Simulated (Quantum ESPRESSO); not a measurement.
VO2 under changes of volume

One of the cells (12.336 Å³/atom); the others are scaled copies at fixed shape and fractional positions:

```
CELL_PARAMETERS angstrom
2.51207 -1.53360 0.00000
2.51207 1.53360 0.00000
-1.55291 0.00000 4.80323
ATOMIC_POSITIONS crystal
V 0.00000 0.00000 0.00000
O 0.26167 0.26167 0.79892
O 0.73833 0.73833 0.20108
```

The cell comes from a database or a generator and needn't be the stable form of this composition.

* Program: Quantum ESPRESSO 7.5
* Functional: LDA
* Potentials or basis: PseudoDojo 0.4.1 SR LDA standard
* Cutoff: 1143 eV
* Density cutoff: 4572 eV
* k mesh: 7 × 7 × 4
* Occupations: fermi-dirac, width 0.05 eV
* Spin: collinear spin, ferromagnetic start
* Starting moments: [2.0, 0.0, 0.0] μB

| volume (Å³/atom) | energy over the lowest point (meV/atom) | pressure (GPa) | largest force (eV/Å) |
| --- | --- | --- | --- |
| 11.596 | 0.00 | -8.7 | 0.572 |
| 11.843 | 16.29 | -12.4 | 0.697 |
| 12.090 | 38.01 | -15.7 | 0.906 |
| 12.336 | 64.55 | -18.7 | 1.136 |
| 12.583 | 95.36 | -21.3 | 1.362 |
| 12.830 | ? | ? | ? |
| 13.077 | 167.87 | -25.6 | 1.780 |

**Question.** What does the run at 12.830 Å³/atom give?

**Answer.** Energy over the lowest point 129.94 meV/atom; pressure -23.6 GPa; largest force 1.578 eV/Å.

Worked out: A Birch-Murnaghan fit of order 3 (a polynomial in V^(-2/3)) to the other rows has no minimum within the range. It gives 129.97 meV/atom at 12.830 Å³/atom, against the run's 129.94, and -dE/dV = -23.6 GPa, against -23.6.

Energies are extrapolated to zero smearing.

Caveats: forces of over 1 eV/Å show positions far from the minimum, so gaps and moduli don't describe the material at rest (some runs).

Run times: 7 timed runs behind this (LDA single point; inputs of 3 atoms) took 92 s to 2.3 min of wall time each (median 2.2 min), on one thread of Arm Neoverse V2. Launch command: `OMP_NUM_THREADS=1 pw.x -in pw.in > pw.out`. The hosts were shared with other jobs, which can slow a run.
